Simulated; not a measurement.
# Convergence of Ta₂C with the k-point mesh

Level of theory: DFT PBE, scalar-relativistic, plane waves, PAW.

```yaml
crystal:
  lattice:
    - [3.12700, 0.02787, 0.02452]
    - [-1.53937, 2.64714, -0.01139]
    - [0.03905, 0.00160, 4.98405]
  atoms:
    - { symbol: Ta, position: [0.31810, 0.65334, 0.25284] }
    - { symbol: Ta, position: [0.64589, 0.29610, 0.73947] }
    - { symbol: C, position: [0.00368, 0.99167, 0.99727] }
```

```json
{"plane-wave cutoff": "420 eV", "occupation rule": "Gaussian smearing, 0.1 eV", "spin treatment": "unpolarised"}
```

The atoms are held and the k-point mesh is swept. Energies are extrapolated to zero smearing and count from the reference run, 10×10×6. The cell was strained and its atoms displaced at random, so that forces don't vanish. The meshes are Γ-centred. Spin–orbit coupling is left out. Pressure is positive in compression.

(1) Tried: 1×1×1, 2×2×2, 4×4×2, 4×4×4, 6×6×4, 8×8×4, 10×10×6. From which k-point mesh on does the energy per atom stay within 100, 10 and 1 meV of the reference?

Answers

(1) 4×4×2 for 100 meV, 6×6×4 for 10 meV, 8×8×4 for 1 meV. The reference itself isn't shown to be converged. At 6×6×4, where the energy is within 10 meV, force components still miss by up to 0.191 eV/Å, where the largest force is 1.053 eV/Å.

| mesh | ΔE (meV/atom) | P (GPa) | largest change of a force component (eV/Å) | irreducible points |
| --- | --- | --- | --- | --- |
| 1×1×1 | 2053 | 46.62 | 8.966 | 1 |
| 2×2×2 | 188 | 5.74 | 2.363 | 8 |
| 4×4×2 | -44.3 | 1.34 | 0.074 | 20 |
| 4×4×4 | -51.6 | 1.15 | 0.255 | 36 |
| 6×6×4 | -6.30 | 1.76 | 0.191 | 76 |
| 8×8×4 | -0.09 | 2.02 | 0.094 | 132 |
| 10×10×6 | 0.00 | 2.01 | 0.000 | 304 |

Run times: 7 timed runs behind this (PBE single point; inputs of 3 atoms) took 0.35 to 8.7 s of wall time each (median 1.2 s), on 2 threads (processor not recorded). The program was a development build.
